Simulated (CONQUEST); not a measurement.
AlN under changes of volume

One of the cells (10.417 Å³/atom); the others are scaled copies at fixed shape and fractional positions:

```
Al N
1.0
     3.08863    0.00000    0.00000
     0.00000    3.08863    0.00000
     0.00000    0.00000    4.36799
Al N
2 2
Direct
  0.00000 0.00000 0.00000
  0.50000 0.50000 0.50000
  0.00000 0.50000 0.75000
  0.50000 0.00000 0.25000
```

Measurements of this composition are mostly on another form, of space group No. 186.

| Property | Result |
| --- | --- |
| Program | CONQUEST 1.3 |
| Functional | PBE |
| Potentials or basis | PseudoDojo NC PBE, DZ, grid of 36 × 36 × 48 points |
| k mesh | 9 × 9 × 6 |
| Occupations | fermi-dirac, width 0.05 eV |
| Spin | no spin polarisation |

```tsv
volume (Å³/atom)	energy over the lowest point (meV/atom)	pressure (GPa)	gap on the mesh (eV)
9.792	100.01	27.4	3.63
10.001	67.69	22.3	3.63
10.209	42.75	15.7	3.63
10.417	25.08	11.4	3.62
10.626	12.11	8.1	3.61
10.834	?	?	?
11.042	0.00	1.3	3.60
```

Q: What does the run at 10.834 Å³/atom give?

A: Energy over the lowest point 3.89 meV/atom; pressure 4.7 GPa; gap on the mesh 3.61 eV.

Worked out: A Birch-Murnaghan fit of order 3 (a polynomial in V^(-2/3)) to the other rows has its minimum at 11.22 Å³/atom, just outside them, with B0 = V·E''(V) = 111 GPa (rough, since the energies scatter). It gives 4.18 meV/atom at 10.834 Å³/atom, against the run's 3.89, and -dE/dV = 4.6 GPa, against 4.7. A straight line through the other rows of the gap, of slope -0.277 eV per unit of ln V, gives 3.61 eV, against the run's 3.61.

Energies are extrapolated to zero smearing.

Caveats: the atomic basis is small; an odd mesh through Γ misses points on the zone boundary, where band edges often lie; the basis of atomic orbitals isn't converged, which shifts pressures, moduli and gaps; the run breaks the cell's symmetry a little.

Time and hardware: 7 timed runs behind this (PBE equation of state) took 50 to 66 s of wall time each (median 52 s), on one thread of Intel Xeon Platinum 8375C (Ice Lake). Launch command: `Conquest`. The hosts were shared with other jobs, which can slow a run.
